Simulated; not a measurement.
One structure type (R-3m), one member withheld

Method: DFT, LDA, all-electron LAPW, scalar-relativistic.

All cells have space group R-3m and are held fixed (conventional cell and sites). Prototypes and MP cells are computed structures that needn't be known or stable phases of these compounds. Gaps are the smallest over the k mesh and a high-symmetry path; Bader charges come from PAW runs of the same cells. Open d or f shells run without spin or U come out metallic where the real compound may not be. Semilocal functionals give too small gaps and can close them; gaps under 0.4 eV may also close off the mesh.

No spin–orbit coupling, which matters for the heavy atoms here.

RbLaS2: a = 4.30 Å, b = 4.30 Å, c = 22.93 Å, α = 90.00°, β = 90.00°, γ = 120.00°; Rb 3a (0.000 0.000 0.000), La 3b (0.667 0.333 0.833), S 6c (0.333 0.667 0.900); 7×7×7 mesh, smearing 0.01 eV, COD 4030785, measured
NaTiS2: a = 3.47 Å, b = 3.47 Å, c = 20.58 Å, α = 90.00°, β = 90.00°, γ = 120.00°; Na 3b (0.333 0.667 0.167), Ti 3a (0.000 0.000 0.000), S 6c (0.000 0.000 0.274); 11×11×11 mesh, smearing 0.08 eV, COD 1538532, reported
NaYS2: a = 3.96 Å, b = 3.96 Å, c = 19.87 Å, α = 90.00°, β = 90.00°, γ = 120.00°; Na 3a (0.000 0.000 0.000), Y 3b (0.667 0.333 0.833), S 6c (0.333 0.667 0.909); 9×9×9 mesh, smearing 0.03 eV, COD 2019542, measured

```
compound  P (GPa)  gap (eV)            Bader charges (e)
  NaTiS2      5.8      none  Na +0.82, Ti +1.53, S -1.17
   NaYS2     -3.1      2.10   Na +0.84, Y +1.89, S -1.36
```

Predict the row of RbLaS2 (no spin polarisation).

P (GPa): -2.9, gap (eV): 2.43, Bader charges (e): Rb +0.76, La +1.79, S -1.28.

Time and hardware: 6 timed runs behind this (inputs of 4 atoms) needed 25 s to 2.1 min of wall time each (median 33 s), on one thread of Arm Neoverse V1 or Intel Xeon 6975P-C (Granite Rapids). Launch command: `dft run input.yaml --threads 1 --pin off --max-ram 4096MiB --backend cpu --events-out ev --progress --plain --runs-dir out`. The hosts were shared with other jobs. The program was a development build.
